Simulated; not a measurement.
**ScBi: thermal expansion**

Aim: thermal expansion in the quasi-harmonic approximation. Runs: cell and atoms relaxed (PAW); reference run (PAW).

Program: an electronic-structure code. Level of theory: DFT PBEsol, frozen-core PAW, scalar-relativistic unless said. These are calculated values, not measurements.

## (1) Starting point

The structure is cubic, space group Fm-3m (No. 225). Conventional cell: a = 6.024 Å, b = 6.024 Å, c = 6.024 Å, α = 90.00°, β = 90.00°, γ = 90.00°. Sc (site symmetry m-3m) is surrounded by 6 Bi at 3.01 Å. Bi (site symmetry m-3m) is surrounded by 6 Sc at 3.01 Å.

As a file:

```cif
data_structure
_symmetry_space_group_name_H-M 'P 1'
_symmetry_Int_Tables_number 1
_cell_length_a 4.2597
_cell_length_b 4.2597
_cell_length_c 4.2597
_cell_angle_alpha 60.000
_cell_angle_beta 60.000
_cell_angle_gamma 60.000
_cell_volume 54.66
loop_
_atom_site_label
_atom_site_type_symbol
_atom_site_fract_x
_atom_site_fract_y
_atom_site_fract_z
_atom_site_occupancy
Sc1 Sc 0.50000 0.50000 0.50000 1
Bi1 Bi 0.00000 0.00000 0.00000 1
```

Cartesian axes are those of the input's lattice vectors. The structure goes back to a database entry.

## (2) Cell and atoms relaxed, PAW

File input.yaml:

```yaml
crystal:
  lattice:
    - [0.0, 3.0120973178, 3.0120973178]
    - [3.0120973178, 0.0, 3.0120973178]
    - [3.0120973178, 3.0120973178, 0.0]
  atoms:
    - { symbol: Sc, position: [0.5, 0.5, 0.5] }
    - { symbol: Bi, position: [0.0, 0.0, 0.0] }
kpoints:
  mp_grid: { grid: [8, 8, 8] }
scf:
  occupations: { method: fermi_dirac, width: 0.1 }
hamiltonian:
  xc: pbesol
  pseudopotentials: { kind: paw }
relax:
  f_tol: 0.002
  max_steps: 80
  cell: {}
output:
  forces: true
  stress: true
```

Launch:

```sh
> dft run input.yaml --threads 2 --pin off --max-ram 6144MiB --backend cpu --events-out ev --progress --plain --runs-dir out
```

Output:

```text
Engine: dft
Pseudopotentials: kind: paw
Pseudopotential: Sc, paw, valence charge 11, recommended cutoff 420 eV (normal), Sc.paw
Pseudopotential: Bi, paw, valence charge 15, recommended cutoff 420 eV (normal), Bi.paw
Functional definition: PBEsol
  exchange = pbesol_x
  correlation = pbesol_c
Crystal: 2 atoms, lattice volume = 54.656 Å³
Basis set: ecut = 420 eV, 1067 PW (Γ), exchange–correlation on 60×60×60 points (8 copies of the dense FFT grid, shifted against one another)
Bands: 17, of which v1, the nominal top of the filled ones, is band 13 counted from 1 (12 counted from 0)
Symmetry: 48 space group operations
Space group: Fm-3m (ITA 225), of the structure as read, at distance tolerance 3.8e-5 Å
k-points: 29 of 512
Non-local potential: Sc, projectors of the file, l = 0: 3, l = 1: 2, l = 2: 3, l = 3: 1
Non-local potential: Bi, projectors of the file, l = 0: 2, l = 1: 2, l = 2: 2, l = 3: 2
PAW form: soft (Blöchl's): semilocal exchange-correlation on the pseudo side does not see the compensation charge
PAW frozen core: Sc, regenerated for the run's functional, and the local potential with it (the file was generated under x = pbe(κ = 0.804, μ = 0.2195149727645171), c = pbe(β = 0.06672455060314922))
PAW frozen core: Bi, regenerated for the run's functional, and the local potential with it (the file was generated under x = pbe(κ = 0.804, μ = 0.2195149727645171), c = pbe(β = 0.06672455060314922))
PAW one-centre angular grid: Sc, 590 points (default); XC on 64 Gauss nodes
PAW one-centre angular grid: Bi, 590 points (default); XC on 64 Gauss nodes
Initial density: superposition of atomic densities (neutral atoms: chi_scale 0, normalization atom), corrected by the library's trained network
Initial wavefunctions: pseudopotential atomic-orbital guess
Functional: x = pbesol(κ = 0.804, μ = 0.12345679012345678), c = pbesol(β = 0.046)
SCF iter   1: F=—  HF=-14354.835925 eV  |F-HF|=—  |Δ(HF+E_count)|=         —  Δρ=4.81e-3  dr2=1.73e-2  ethr=1.77e-3  ⟨swp⟩=4.4  Hψ=2048  notcnv=0
preconditioner: auto → Kerker (q_TF=auto, 2.411 Å⁻¹)  [metal: Δε(μ)=0.042 eV  Ē_g=6.064 eV  σ=0.100 eV  W_gap=0.10  n_scr=14 (ndim 8)  ℏωp=14.2 eV  f_vac=0.000  D(μ)=0.50/eV (n_scr^D=0)]
SCF iter   2: F=—  HF=-14354.831978 eV  |F-HF|=—  |Δ(HF+E_count)|=   3.95e-3  Δρ=1.24e-3  dr2=1.14e-3  ethr=6.64e-5  ⟨swp⟩=2.4  Hψ=1004  notcnv=0
SCF iter   3: F=—  HF=-14354.831821 eV  |F-HF|=—  |Δ(HF+E_count)|=   1.57e-4  Δρ=6.04e-4  dr2=2.64e-4  ethr=4.40e-6  ⟨swp⟩=2.2  Hψ=636  notcnv=0
SCF iter   4: F=—  HF=-14354.831813 eV  |F-HF|=—  |Δ(HF+E_count)|=   8.66e-6  Δρ=1.46e-4  dr2=2.25e-5  ethr=1.02e-6  ⟨swp⟩=2.0  Hψ=593  notcnv=0
SCF iter   5: F=—  HF=-14354.831805 eV  |F-HF|=—  |Δ(HF+E_count)|=   7.39e-6  Δρ=3.62e-5  dr2=9.67e-7  ethr=8.64e-8  ⟨swp⟩=2.0  Hψ=611  notcnv=0
SCF iter   6: F=—  HF=-14354.831805 eV  |F-HF|=—  |Δ(HF+E_count)|=   8.03e-8  Δρ=1.24e-5  dr2=1.15e-7  ethr=3.85e-10  ⟨swp⟩=4.9  Hψ=1810  notcnv=0
SCF iter   7: F=-14354.831805 eV  HF=-14354.831805 eV  |F-HF|=5.75e-10  |Δ(HF+E_count)|=   1.49e-8  Δρ=3.33e-6  dr2=5.34e-9  ethr=3.85e-10  ⟨swp⟩=4.0  Hψ=1615  notcnv=0
SCF 1 converged in 7 iterations: F = -14354.831805 eV  dr2 = 5.34e-9
relax step   1: F+E_penalty+E_count = -14354.83180533 eV  Δ(F+E_penalty+E_count) = +0.000e0 eV  max|allowed force component| = 3.491e-29 eV/Å  Δτ_max = 0.0000 Å  P = -2.491 GPa  Ω = 54.656 Å³  (7 SCF iters, dr2 threshold 1.00e-7 eV, accepted)
Crystal: 2 atoms, lattice volume = 50.948 Å³
Basis set: ecut = 420 eV, 965 PW (Γ), exchange–correlation on 60×60×60 points (8 copies of the dense FFT grid, shifted against one another)
Initial density: handed on by an earlier stage of this run
Initial wavefunctions: those handed on with the density
iter 1 solved again at ethr=8.82e-5 eV; its pass at ethr=3.10e-3 eV (dr2=2.29e-2 eV) is discarded
SCF iter   1: F=—  HF=-14354.847963 eV  |F-HF|=—  |Δ(HF+E_count)|=         —  Δρ=4.57e-3  dr2=2.29e-2  ethr=8.82e-5  ⟨swp⟩=1.0  Hψ=3293  notcnv=0
preconditioner: auto → Kerker (q_TF=auto, 2.439 Å⁻¹)  [metal: Δε(μ)=0.032 eV  Ē_g=15.990 eV  σ=0.100 eV  W_gap=0.08  n_scr=14 (ndim 8)  ℏωp=22.1 eV  f_vac=0.000  D(μ)=0.54/eV (n_scr^D=0)]
SCF iter   2: F=—  HF=-14354.843014 eV  |F-HF|=—  |Δ(HF+E_count)|=   4.95e-3  Δρ=1.72e-3  dr2=2.73e-3  ethr=8.80e-5  ⟨swp⟩=2.0  Hψ=659  notcnv=0
SCF iter   3: F=—  HF=-14354.842211 eV  |F-HF|=—  |Δ(HF+E_count)|=   8.03e-4  Δρ=7.26e-4  dr2=3.32e-4  ethr=1.05e-5  ⟨swp⟩=2.0  Hψ=564  notcnv=0
SCF iter   4: F=—  HF=-14354.842098 eV  |F-HF|=—  |Δ(HF+E_count)|=   1.12e-4  Δρ=1.24e-4  dr2=7.23e-6  ethr=1.28e-6  ⟨swp⟩=3.0  Hψ=864  notcnv=0
SCF iter   5: F=—  HF=-14354.842087 eV  |F-HF|=—  |Δ(HF+E_count)|=   1.13e-5  Δρ=3.29e-5  dr2=7.79e-7  ethr=2.78e-8  ⟨swp⟩=2.6  Hψ=779  notcnv=0
SCF iter   6: F=-14354.842087 eV  HF=-14354.842087 eV  |F-HF|=1.01e-8  |Δ(HF+E_count)|=   2.39e-8  Δρ=8.33e-6  dr2=3.37e-8  ethr=7.69e-10  ⟨swp⟩=4.4  Hψ=1696  notcnv=0
SCF 2 converged in 6 iterations: F = -14354.842087 eV  dr2 = 3.37e-8
relax step   2: F+E_penalty+E_count = -14354.84208717 eV  Δ(F+E_penalty+E_count) = -1.028e-2 eV  max|allowed force component| = 2.524e-29 eV/Å  Δτ_max = 0.0000 Å  P = +1.912 GPa  Ω = 50.948 Å³  energy of the carried Pulay correction = +4.477e-4 eV  (6 SCF iters, dr2 threshold 2.00e-7 eV, accepted)
Crystal: 2 atoms, lattice volume = 52.495 Å³
iter 1 solved again at ethr=1.78e-5 eV; its pass at ethr=3.10e-3 eV (dr2=4.63e-3 eV) is discarded
SCF iter   1: F=—  HF=-14354.851461 eV  |F-HF|=—  |Δ(HF+E_count)|=         —  Δρ=2.05e-3  dr2=4.81e-3  ethr=1.78e-5  ⟨swp⟩=1.1  Hψ=3016  notcnv=0
preconditioner: auto → Kerker (q_TF=auto, 2.427 Å⁻¹)  [metal: Δε(μ)=0.042 eV  Ē_g=6.189 eV  σ=0.100 eV  W_gap=0.10  n_scr=14 (ndim 8)  ℏωp=14.5 eV  f_vac=0.000  D(μ)=0.51/eV (n_scr^D=0)]
SCF iter   2: F=—  HF=-14354.850432 eV  |F-HF|=—  |Δ(HF+E_count)|=   1.03e-3  Δρ=7.76e-4  dr2=6.00e-4  ethr=1.78e-5  ⟨swp⟩=2.0  Hψ=550  notcnv=0
SCF iter   3: F=—  HF=-14354.850264 eV  |F-HF|=—  |Δ(HF+E_count)|=   1.68e-4  Δρ=3.23e-4  dr2=6.41e-5  ethr=2.31e-6  ⟨swp⟩=2.0  Hψ=583  notcnv=0
SCF iter   4: F=—  HF=-14354.850272 eV  |F-HF|=—  |Δ(HF+E_count)|=   8.38e-6  Δρ=5.17e-5  dr2=1.35e-6  ethr=2.46e-7  ⟨swp⟩=2.8  Hψ=856  notcnv=0
SCF iter   5: F=-14354.850273 eV  HF=-14354.850273 eV  |F-HF|=8.14e-9  |Δ(HF+E_count)|=   2.72e-7  Δρ=1.33e-5  dr2=1.33e-7  ethr=7.69e-10  ⟨swp⟩=4.5  Hψ=1738  notcnv=0
SCF 3 converged in 5 iterations: F = -14354.850273 eV  dr2 = 1.33e-7
relax step   3: F+E_penalty+E_count = -14354.85027268 eV  Δ(F+E_penalty+E_count) = -8.186e-3 eV  max|allowed force component| = 1.164e-29 eV/Å  Δτ_max = 0.0000 Å  P = -0.124 GPa  Ω = 52.495 Å³  energy of the carried Pulay correction = +2.572e-4 eV  (5 SCF iters, dr2 threshold 2.00e-7 eV, accepted)
Crystal: 2 atoms, lattice volume = 52.398 Å³
iter 1 solved again at ethr=5.34e-8 eV; its pass at ethr=3.10e-3 eV (dr2=1.39e-5 eV) is discarded
SCF iter   1: F=—  HF=-14354.850327 eV  |F-HF|=—  |Δ(HF+E_count)|=         —  Δρ=1.23e-4  dr2=1.73e-5  ethr=5.34e-8  ⟨swp⟩=2.0  Hψ=2947  notcnv=0
preconditioner: auto → Kerker (q_TF=auto, 2.428 Å⁻¹)  [metal: Δε(μ)=0.036 eV  Ē_g=6.152 eV  σ=0.100 eV  W_gap=0.09  n_scr=14 (ndim 8)  ℏωp=14.5 eV  f_vac=0.000  D(μ)=0.52/eV (n_scr^D=0)]
SCF iter   2: F=—  HF=-14354.850324 eV  |F-HF|=—  |Δ(HF+E_count)|=   2.98e-6  Δρ=4.61e-5  dr2=2.01e-6  ethr=5.34e-8  ⟨swp⟩=2.1  Hψ=590  notcnv=0
SCF iter   3: F=—  HF=-14354.850324 eV  |F-HF|=—  |Δ(HF+E_count)|=   6.23e-7  Δρ=1.84e-5  dr2=2.27e-7  ethr=7.72e-9  ⟨swp⟩=2.1  Hψ=591  notcnv=0
SCF iter   4: F=-14354.850323 eV  HF=-14354.850323 eV  |F-HF|=7.04e-10  |Δ(HF+E_count)|=   9.54e-8  Δρ=2.63e-6  dr2=2.69e-9  ethr=1.47e-10  ⟨swp⟩=5.0  Hψ=1833  notcnv=0
SCF 4 converged in 4 iterations: F = -14354.850323 eV  dr2 = 2.69e-9
relax step   4: F+E_penalty+E_count = -14354.85032347 eV  Δ(F+E_penalty+E_count) = -5.079e-5 eV  max|allowed force component| = 2.426e-29 eV/Å  Δτ_max = 0.0000 Å  P = -0.005 GPa  Ω = 52.398 Å³  energy of the carried Pulay correction = +2.689e-4 eV  (4 SCF iters, dr2 threshold 3.83e-8 eV, accepted)
Initial wavefunctions: pseudopotential atomic-orbital guess (no wavefunctions were taken with the density)
iter 1 solved again at ethr=2.48e-8 eV; its pass at ethr=3.10e-3 eV (dr2=6.44e-6 eV) is discarded
SCF iter   1: F=—  HF=-14354.850042 eV  |F-HF|=—  |Δ(HF+E_count)|=         —  Δρ=4.72e-5  dr2=2.15e-7  ethr=2.48e-8  ⟨swp⟩=3.9  Hψ=3752  notcnv=0
preconditioner: auto → Kerker (q_TF=auto, 2.428 Å⁻¹)  [metal: Δε(μ)=0.037 eV  Ē_g=6.155 eV  σ=0.100 eV  W_gap=0.09  n_scr=14 (ndim 8)  ℏωp=14.5 eV  f_vac=0.000  D(μ)=0.52/eV (n_scr^D=0)]
SCF iter   2: F=—  HF=-14354.850040 eV  |F-HF|=—  |Δ(HF+E_count)|=   1.57e-6  Δρ=2.48e-5  dr2=5.70e-8  ethr=8.28e-10  ⟨swp⟩=2.8  Hψ=777  notcnv=0
SCF iter   3: F=—  HF=-14354.850040 eV  |F-HF|=—  |Δ(HF+E_count)|=   9.39e-9  Δρ=2.36e-6  dr2=7.82e-10  ethr=2.19e-10  ⟨swp⟩=2.9  Hψ=781  notcnv=0
SCF iter   4: F=—  HF=-14354.850040 eV  |F-HF|=—  |Δ(HF+E_count)|=  1.46e-11  Δρ=2.66e-7  dr2=2.65e-11  ethr=3.01e-12  ⟨swp⟩=2.0  Hψ=606  notcnv=0
SCF iter   5: F=-14354.850040 eV  HF=-14354.850040 eV  |F-HF|=7.28e-12  |Δ(HF+E_count)|=  1.82e-12  Δρ=9.00e-8  dr2=5.17e-12  ethr=1.00e-12  ⟨swp⟩=5.9  Hψ=2167  notcnv=0
SCF 5 converged in 5 iterations: F = -14354.850040 eV  dr2 = 5.17e-12
relax step   5: F+E_penalty+E_count = -14354.85004022 eV  Δ(F+E_penalty+E_count) = +2.833e-4 eV  max|allowed force component| = 2.538e-29 eV/Å  Δτ_max = 0.0000 Å  P = -0.004 GPa  Ω = 52.398 Å³  stress off target by 3.51e-3 GPa  SCF on the basis re-selected at this cell (its energy is not comparable with the rows above)  (5 SCF iters)
basis re-selected at this cell: Δ(F+E_penalty+E_count) = +2.833e-4 eV, ΔP = +0.002 GPa vs the last step (what re-selecting the basis moved, of the pressure what is left beyond the Pulay correction that the steps carried, after the strain that the cell walked since its last selection, with what the two solves' SCF thresholds leave and, on support functions, any second-order correction that the steps lacked; it is no measure of the basis error at this ecutwfc). This SCF's stress stands 3.51e-3 GPa from its target on what of the cell is left free (relax.cell.stress_tol is 5.00e-2 GPa) and its largest allowed force component is 2.54e-29 eV/Å (relax.f_tol is 2.00e-3 eV/Å): within both
SCF converged after 5 iterations
Free energy (F): -14354.850040 eV
Harris-Foulkes:  -14354.850040 eV  (|F-HF|=7.28e-12)
Internal energy: -14354.833754 eV  (E = F + TS)
E sigma→0 (E₀):  -14354.841897 eV
Entropy (-TS):   -0.016286 eV (-8.143 meV/atom)
Fermi energy:    11.263036 eV
--- Per-component energies (eV) ---
  E_band       = -234.823237
  E_kinetic    = 567.079989
  E_local      = -2252.698302  (includes V_loc(G=0)·N_el)
  E_nonlocal   = 643.201707
  E_hartree    = 742.566554
  E_xc         = -254.163090
  E_vxc        = -273.734699  (∫ρ·V_xc dr)
  E_paw        = -11442.367923  (= ΣΔE_a)
  E_vpaw       = -403.804581  (= ΣTr[D̂ρ^β])
  E_aug_tail   = -0.000447  (compensation charges beyond the density's cutoff)
  E_ewald      = -2358.671019
  E_core_change = 0.218777  (= ΣΔE_core)
  E_smearing   = -0.016286  (= −TS)
  E_closure    = -0.000000  (closes the sum)
  Σ components = -14354.850040   (vs F -14354.850040, Δ=0.00e0)
--- Forces (eV/Å), atoms counted from 1 ---
  atom   1  Sc     0.00000000    -0.00000000     0.00000000
  atom   2  Bi    -0.00000000    -0.00000000     0.00000000
  max |Σ_I F_I| component: 4.60e-29 eV/Å
--- Stress (GPa, compression-positive) ---
       -0.003514      -0.000000      -0.000000
       -0.000000      -0.003514      -0.000000
        0.000000      -0.000000      -0.003514
  P = ⅓ Tr σ = -0.0035 GPa (-0.035 kbar)
--- Relaxed structure (4 steps of the walk, 4 accepted, 1 SCFs on fresh bases) ---
  F+E_penalty+E_count = -14354.85004022 eV   max|allowed force component| = 2.538e-29 eV/Å   (the final SCF, on the basis selected at the relaxed cell)
  cell:  # Å, volume = 52.3980 Å³
    - [-5.095372032895584e-35, 2.970034539567086, 2.970034539567086]
    - [2.970034539567086, 4.332464620272142e-34, 2.970034539567086]
    - [2.970034539567086, 2.970034539567086, -4.83920503893992e-34]
  atoms:
    - { symbol: Sc, position: [0.5, 0.5, 0.5] }
    - { symbol: Bi, position: [1.5318917922020584e-35, -7.326439006220314e-36, -7.326439006240912e-36] }
```

Run time: 4.1 s. Hardware: 2 threads of Arm Neoverse V1, shared host; peak memory 0.35 GiB.

Relaxation path:

| step | energy from step 1 (eV/cell) | largest force component (eV/Å) | pressure (GPa) | volume (Å³) |
| --- | --- | --- | --- | --- |
| 1 | 0.0000 | 0.0000 | -2.49 | 54.66 |
| 2 | -0.0103 | 0.0000 | 1.91 | 50.95 |
| 3 | -0.0185 | 0.0000 | -0.12 | 52.49 |
| 4 | -0.0185 | 0.0000 | -0.01 | 52.40 |
| 5 | -0.0182 | 0.0000 | 0.00 | 52.40 |

Step 1 is the start. Step 5 repeats the geometry before on a plane-wave basis chosen anew for that cell, so the energy can jump there without any move; the table keeps such jumps.

| input's cell | before | after | change |
| --- | --- | --- | --- |
| a (Å) | 4.260 | 4.200 | -1.4 % |
| b (Å) | 4.260 | 4.200 | -1.4 % |
| c (Å) | 4.260 | 4.200 | -1.4 % |
| volume (Å³/atom) | 27.33 | 26.20 | -4.1 % |

[end of part 1 of 2]
